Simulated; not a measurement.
**How much do the gradients of ZnIn₂S₄ depend on the method?**

Cell: a Materials Project structure (computed, not necessarily an observed phase).

Space group P-3m1 (No. 164); a = 3.9291, c = 28.2069 Å, γ = 120.00°.

| site | Wyckoff | site symmetry | x | y | z |
| --- | --- | --- | --- | --- | --- |
| Zn | 2d | 3m. | 0.3333 | 0.6667 | 0.5364 |
| In3 | 2d | 3m. | 0.3333 | 0.6667 | 0.1245 |
| In5 | 2c | 3m. | 0.0000 | 0.0000 | 0.7323 |
| S7 | 2d | 3m. | 0.6667 | 0.3333 | 0.5554 |
| S8 | 2d | 3m. | 0.3333 | 0.6667 | 0.2100 |
| S9 | 2d | 3m. | 0.6667 | 0.3333 | 0.0839 |
| S12 | 2d | 3m. | 0.6667 | 0.3333 | 0.3104 |

One atom of each set is listed.

First run. Method: Kohn–Sham DFT, PBE, plane waves and PAW, scalar-relativistic, 420 eV cutoff, Γ-centred 8×8×1 k-points, Fermi–Dirac smearing 0.02 eV.

```json
{"site": "Zn", "V_zz (10²¹ V/m²)": "4.36", "η": "0.00"}
{"site": "In3", "V_zz (10²¹ V/m²)": "-9.82", "η": "0.00"}
{"site": "In5", "V_zz (10²¹ V/m²)": "7.92", "η": "0.00"}
{"site": "S7", "V_zz (10²¹ V/m²)": "-4.47", "η": "0.00"}
{"site": "S8", "V_zz (10²¹ V/m²)": "12.36", "η": "0.00"}
{"site": "S9", "V_zz (10²¹ V/m²)": "-5.97", "η": "0.00"}
{"site": "S12", "V_zz (10²¹ V/m²)": "-5.96", "η": "0.00"}
```

Second run. The same atoms and settings, except that the functional is r2SCAN and the cutoff is 500 eV.

Question: Given the first result, estimate the second.

Answer: 

```tsv
site	V_zz	η	change of V_zz
Zn	4.61	0.00	+0.25
In3	-10.12	0.00	-0.30
In5	8.19	0.00	+0.27
S7	-4.12	0.00	+0.35
S8	11.99	0.00	-0.37
S9	-5.63	0.00	+0.34
S12	-5.91	0.00	+0.05
```

The largest change of V_zz is on S8, from 12.36 to 11.99. In per cent, |V_zz| changes by +6 on Zn, +3 on In, -8 to -1 on S (all sites that start above 0.5).

Without spin–orbit coupling (the program notes it for In) the gradients can shift by some per cent, and by up to a factor of two, as the program warns.
For the first run: With a gap of 0.4 eV on this mesh, the gradients can still move by some per cent as the k-mesh gets denser.
For the second run: With these PAW files V_zz is typically within 2 to 3 % of all-electron values, but misses above 10 % occur on Zn.

Of two timed runs behind this (inputs of 14 atoms), the shorter took 17 s of wall time and the longer 38 s, on one thread of Intel Xeon 6975P-C (Granite Rapids). Launch command: `dft run input.yaml --threads 1 --pin off --max-ram 2560MiB --backend cpu --events-out ev --progress --plain --runs-dir out`. The hosts were shared, so the times are rough. The program was a development build.
